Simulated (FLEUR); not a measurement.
# SnO2 (R-3m) in FLEUR: further runs, part 2 of 2

FLEUR MaX-R8.1 (later development tree). The steps go on from the part before.

**3. Equation of state, LDA, 13.63 Å³/atom (volume scaled by 0.94)**

Changes to inp.xml since step 2:

```diff
@@ -6,3 +6,3 @@
    <calculationSetup>
-      <cutoffs Kmax="4.62" Gmax="14.3" GmaxXC="14.3" numbands="0"/>
+      <cutoffs Kmax="4.77" Gmax="14.8" GmaxXC="14.8" numbands="0"/>
       <scfLoop itmax="60" minDistance="0.00001" maxIterBroyd="15" imix="Anderson" alpha="0.05" precondParam="0.0" spinf="2.0" sdNocoIR="T"/>
@@ -24,3 +24,3 @@
       <xi:include xmlns:xi="http://www.w3.org/2001/XInclude" href="sym.xml"> </xi:include>
-      <bulkLattice scale="1.0">
+      <bulkLattice scale="0.9795861087">
          <bravaisMatrix>
@@ -34,3 +34,3 @@
       <species name="Tin (Sn)" element="Sn" atomicNumber="50">
-         <mtSphere radius="2.16" gridPoints="715" logIncrement="0.018"/>
+         <mtSphere radius="2.09" gridPoints="715" logIncrement="0.018"/>
          <atomicCutoffs lmax="9" lnonsphr="9"/>
@@ -50,3 +50,3 @@
       <species name="Oxygen (O)" element="O" atomicNumber="8">
-         <mtSphere radius="1.56" gridPoints="517" logIncrement="0.021"/>
+         <mtSphere radius="1.51" gridPoints="517" logIncrement="0.021"/>
          <atomicCutoffs lmax="8" lnonsphr="8"/>
```

Potentials or basis: all-electron, FLAPW.

Run with:

```
$ inpgen -f crystal.txt -profile fastHighL
$ # inp.xml edited to the form shown
$ fleur_MPI
```

The log of the run:

```text
Welcome to FLEUR        (www.flapw.de)
      MaX-Release 8.1          (www.max-centre.eu)

 ========== k-point set info ==========
 Selected k-point list: default-1
 k-point list type: mesh
 10 x 10 x 10
 Number of k points: 116

 ------------Calculation Setup---------------------------
 Number of MPI-tasks      :            1
 Number of PE/node        :            1
 Number of OMP-threads    :            1
 Most efficient MPI parallelization for:
           1           2           4          29          58         116
 Additional eigenvalue parallelization possible
 Number of basis functions:          634
 Approximate size of matrices (H+S) per k-point:         0.006 GB
 --------------------------------------------------------
 Iteration:     1   Distance:      23.99988201 me/bohr^3
 Iteration:     2   Distance:      20.50911609 me/bohr^3
 Iteration:     3   Distance:       7.63237794 me/bohr^3
 Iteration:     4   Distance:       4.17566983 me/bohr^3
 Iteration:     5   Distance:       1.52332971 me/bohr^3
 Iteration:     6   Distance:       0.34665328 me/bohr^3
 Iteration:     7   Distance:       0.30035065 me/bohr^3
 Iteration:     8   Distance:       0.04533659 me/bohr^3
 Iteration:     9   Distance:       0.02550083 me/bohr^3
 Iteration:    10   Distance:       0.00924275 me/bohr^3
 Iteration:    11   Distance:       0.00196759 me/bohr^3
 Iteration:    12   Distance:       0.00177795 me/bohr^3
 Iteration:    13   Distance:       0.00012263 me/bohr^3
 Iteration:    14   Distance:       0.00003820 me/bohr^3
 Iteration:    15   Distance:       0.00000622 me/bohr^3

 ********************************************************************
 Run finished successfully
 Stop message:
   all done
 ********************************************************************
```

out.xml (last iteration):

```text
<iteration numberForCurrentRun="   15" overallNumber="   15">
         <energyParameters units="Htr">
            <atomicEP atomType="1" spin="1" branch="5s" branchLowest="-4.49" branchHighest="1.84" value="-0.2268858910"/>
            <atomicEP atomType="1" spin="1" branch="5p" branchLowest="-2.85" branchHighest="2.74" value="-0.0659415006"/>
            <atomicEP atomType="1" spin="1" branch="4d" branchLowest="-16.98" branchHighest="-0.39" value="-0.5419433508"/>
[... 113 lines left out ...]
            </atomTypeDependentContributions>
            <tkbTimesEntropy value="0.0000000000"/>
            <freeEnergy value="-6323.4388192920"/>
            <extrapolationTo0K value="-6323.4388192920"/>
         </totalEnergy>
         <densityConvergence units="me/bohr^3">
            <chargeDensity spin="1" distance="0.0000062160"/>
         </densityConvergence>
      </iteration>
```

Wall time 3.6 min (1 thread of Arm Neoverse V2, shared host); peak memory 0.09 GiB.

What came out:

```
Free energy                                           : -172069.5361 eV
Band gap on the k mesh                                : 2.19 eV, indirect (least direct gap 2.37 eV)
Valence electrons inside the program's atomic spheres : Sn 18.77; O 4.86 (radii Sn 2.09, O 1.51 bohr)
```

Caveat: spin-orbit coupling is left out, which moves the levels of the heavy elements.

**4. Equation of state, LDA, 13.92 Å³/atom (volume scaled by 0.96)**

Changes to inp.xml since step 3:

```diff
@@ -24,3 +24,3 @@
       <xi:include xmlns:xi="http://www.w3.org/2001/XInclude" href="sym.xml"> </xi:include>
-      <bulkLattice scale="0.9795861087">
+      <bulkLattice scale="0.9864848297">
          <bravaisMatrix>
```

Run with:

```
$ inpgen -f crystal.txt -profile fastHighL
$ # inp.xml edited to the form shown
$ fleur_MPI
```

Wall time 3.7 min (1 thread of Arm Neoverse V2, shared host); peak memory 0.09 GiB.

The run converged. Its results:

```yaml
Free_energy: -172069.5249 eV
Band_gap_on_the_k_mesh: 2.04 eV, indirect (least direct gap 2.20 eV)
Valence_electrons_inside_the_program's_atomic_spheres: Sn 18.75; O 4.85 (radii Sn 2.09, O 1.51 bohr)
```

Caveat: spin-orbit coupling is left out, which moves the levels of the heavy elements.

**5. Equation of state, LDA, 14.50 Å³/atom**

Changes to inp.xml since step 4:

```diff
@@ -24,3 +24,3 @@
       <xi:include xmlns:xi="http://www.w3.org/2001/XInclude" href="sym.xml"> </xi:include>
-      <bulkLattice scale="0.9864848297">
+      <bulkLattice scale="1.0000000000">
          <bravaisMatrix>
```

Run with:

```
$ inpgen -f crystal.txt -profile fastHighL
$ # inp.xml edited to the form shown
$ fleur_MPI
```

It took 4.1 min on 1 thread of Arm Neoverse V2, shared host; peak memory 0.09 GiB.

The run converged. Its results:

| Property | Result |
| --- | --- |
| Free energy | -172069.4536 eV |
| Band gap on the k mesh | 1.77 eV, indirect (least direct gap 1.90 eV) |
| Valence electrons inside the program's atomic spheres | Sn 18.72; O 4.82 (radii Sn 2.09, O 1.51 bohr) |

Caveat: spin-orbit coupling is left out, which moves the levels of the heavy elements.

**6. Equation of state, LDA, 15.08 Å³/atom (volume scaled by 1.04)**

Changes to inp.xml since step 5:

```diff
@@ -24,3 +24,3 @@
       <xi:include xmlns:xi="http://www.w3.org/2001/XInclude" href="sym.xml"> </xi:include>
-      <bulkLattice scale="1.0000000000">
+      <bulkLattice scale="1.0131594038">
          <bravaisMatrix>
```

Potentials or basis: all-electron, FLAPW.

Run with:

```
$ inpgen -f crystal.txt -profile fastHighL
$ # inp.xml edited to the form shown
$ fleur_MPI
```

It took 4.3 min on 1 thread of Arm Neoverse V2, shared host; peak memory 0.1 GiB.

It converged, with:

```yaml
Free_energy: -172069.3282 eV
Band_gap_on_the_k_mesh: 1.54 eV, indirect (least direct gap 1.63 eV)
Valence_electrons_inside_the_program's_atomic_spheres: Sn 18.69; O 4.80 (radii Sn 2.09, O 1.51 bohr)
```

Caveat: spin-orbit coupling is left out, which moves the levels of the heavy elements.

**7. Equation of state, LDA, 15.37 Å³/atom (volume scaled by 1.06)**

Changes to inp.xml since step 6:

```diff
@@ -24,3 +24,3 @@
       <xi:include xmlns:xi="http://www.w3.org/2001/XInclude" href="sym.xml"> </xi:include>
-      <bulkLattice scale="1.0131594038">
+      <bulkLattice scale="1.0196128224">
          <bravaisMatrix>
```

Run with:

```
$ inpgen -f crystal.txt -profile fastHighL
$ # inp.xml edited to the form shown
$ fleur_MPI
```

Run time: 4.5 min. Hardware: 1 thread of Arm Neoverse V2, shared host; peak memory 0.1 GiB.

It converged, with:

```
Free energy                                           : -172069.2491 eV
Band gap on the k mesh                                : 1.43 eV, indirect (least direct gap 1.51 eV)
Valence electrons inside the program's atomic spheres : Sn 18.68; O 4.79 (radii Sn 2.09, O 1.51 bohr)
```

Caveat: spin-orbit coupling is left out, which moves the levels of the heavy elements.

**8. Equation of state, LDA**

This step only gathers the single runs of the series.

Results:

```yaml
Equilibrium_volume: "13.60 Å³/atom (rough: see the caveat)"
Bulk_modulus_at_fixed_shape_and_positions: 168 GPa (rough)
```

Energy against volume, from the lowest point:
```tsv
volume (Å³/atom)	energy (meV/atom)
13.626	0.00
13.916	3.74
14.496	27.50
15.075	69.32
15.365	95.66
```

Caveat: the minimum lies near or beyond the end of the volumes run; the cell was scaled at fixed shape and fractional positions, which overstates the stiffness of a crystal with free parameters, most of all of layers and chains.
